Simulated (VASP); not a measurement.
# BaO: forms and broadenings of the independent-particle spectrum

BaO, Fm-3m (no. 225), 2 atoms in the cell. PBE, independent-particle dielectric function; PAW potentials Ba_sv, O (PBE set).

## Input

INCAR.step1:
```
SYSTEM = BaO
EDIFF = 1E-8
ENCUT = 460
ISMEAR = 0
KPAR = 4
LASPH = .TRUE.
LCHARG = .FALSE.
LEPSILON = .TRUE.
LWAVE = .FALSE.
PREC = Accurate
SIGMA = 0.02
```

INCAR.step2, as INCAR.step1 but for:
```
- LEPSILON = .TRUE.
- LWAVE = .FALSE.
+ LWAVE = .TRUE.
+ NBANDS = 40
```

INCAR.step3:
```
SYSTEM = BaO
ALGO = None
CSHIFT = 0.1
EDIFF = 1E-7
ENCUT = 460
ISMEAR = 0
ISTART = 1
KPAR = 4
LASPH = .TRUE.
LCHARG = .FALSE.
LOPTICS = .TRUE.
LWAVE = .FALSE.
NBANDS = 40
NEDOS = 2000
NELM = 1
PREC = Accurate
SIGMA = 0.02
```

INCAR.step4, as INCAR.step3 but for:
```
+ LNABLA = .TRUE.
```

INCAR.step5, as INCAR.step4 but for:
```
- LNABLA = .TRUE.
+ IPEAD = 1
+ LPEAD = .TRUE.
```

INCAR.step6, as INCAR.step5 but for:
```
- IPEAD = 1
+ IPEAD = 3
```

INCAR.step7 changes the same tag again: IPEAD = 4.

INCAR.step8, as INCAR.step7 but for:
```
- CSHIFT = 0.1
- IPEAD = 4
- LPEAD = .TRUE.
+ CSHIFT = 0.3
```

INCAR.step9, as INCAR.step8 but for:
```
- CSHIFT = 0.3
+ CSHIFT = 0.03
```

INCAR.step10 changes the same tag again: CSHIFT = 0.2.

INCAR.step11, as INCAR.step10 but for:
```
- CSHIFT = 0.2
- ISMEAR = 0
+ CSHIFT = 0.1
+ ISMEAR = -5
```

INCAR.step12, as INCAR.step11 but for:
```
- ISMEAR = -5
- SIGMA = 0.02
+ ISMEAR = 0
+ SIGMA = 0.2
```

INCAR.step13, as INCAR.step12 but for:
```
- SIGMA = 0.2
+ OMEGAMAX = 12
+ SIGMA = 0.02
```

INCAR.step14, as INCAR.step13 but for:
```
- OMEGAMAX = 12
+ OMEGAMAX = 60
```

KPOINTS:
```
k-points
0
Gamma
  12 12 12
```

POSCAR:
```
BaO
1.0
    0.0000000000      2.7500000000      2.7500000000
    2.7500000000      0.0000000000      2.7500000000
    2.7500000000      2.7500000000      0.0000000000
Ba O
1 1
Direct
    0.0000000000      0.0000000000      0.0000000000
    0.5000000000      0.5000000000      0.5000000000
```

Commands (each step's output is kept before the next begins):
```
cat potpaw_PBE.64/Ba_sv/POTCAR potpaw_PBE.64/O/POTCAR > POTCAR
cp INCAR.step1 INCAR
mpirun -np 4 vasp_std > vasp.out
rm WAVECAR CHG
cp INCAR.step2 INCAR
mpirun -np 4 vasp_std > vasp.out
cp INCAR.step3 INCAR
mpirun -np 4 vasp_std > vasp.out
cp INCAR.step4 INCAR
mpirun -np 4 vasp_std > vasp.out
cp INCAR.step5 INCAR
mpirun -np 4 vasp_std > vasp.out
cp INCAR.step6 INCAR
mpirun -np 4 vasp_std > vasp.out
cp INCAR.step7 INCAR
mpirun -np 4 vasp_std > vasp.out
cp INCAR.step8 INCAR
mpirun -np 4 vasp_std > vasp.out
cp INCAR.step9 INCAR
mpirun -np 4 vasp_std > vasp.out
cp INCAR.step10 INCAR
mpirun -np 4 vasp_std > vasp.out
cp INCAR.step11 INCAR
mpirun -np 4 vasp_std > vasp.out
cp INCAR.step12 INCAR
mpirun -np 4 vasp_std > vasp.out
cp INCAR.step13 INCAR
mpirun -np 4 vasp_std > vasp.out
cp INCAR.step14 INCAR
mpirun -np 4 vasp_std > vasp.out
```

## Result

- Direct gap on the mesh (eV): 1.90
- Gap on the mesh (eV): 1.90
- Bands: 40

One ground state, settings moved in the last step alone:

| Settings | ε at zero frequency | Mean energy of the absorption, weighted by Im ε (eV) | Time (s) |
|---|---|---|---|
| longitudinal form, CSHIFT 0.1 | 4.50 | 11.15 | 3 |
| transversal form (LNABLA) | 4.36 | 11.21 | 3 |
| finite differences (LPEAD), order 1 | 4.43 | 11.21 | 6 |
| finite differences (LPEAD), order 3 | 4.50 | 11.15 | 10 |
| finite differences (LPEAD), order 4 | 4.50 | 11.15 | 12 |
| CSHIFT 0.3 | 4.49 | 11.15 | 3 |
| CSHIFT 0.2 | 4.49 | 11.15 | 3 |
| tetrahedron method | 4.47 | 11.18 | 3 |
| SIGMA 0.2 | 4.50 | 11.15 | 4 |
| OMEGAMAX 12, which cuts the spectrum short | 3.50 | – | 3 |
| OMEGAMAX 60 | 4.50 | 11.15 | 3 |

The mean energy covers the spectrum up to 20 eV.

On the same mesh, density-functional perturbation theory with local fields gives ε = 4.31.

Limits: Spin-orbit coupling is left out, which can matter with atoms this heavy.

VASP 6.6.1 took 215 s on 4 cores (Intel Xeon Platinum 8259CL @ 2.50GHz (Skylake/Cascade Lake)), a shared host.
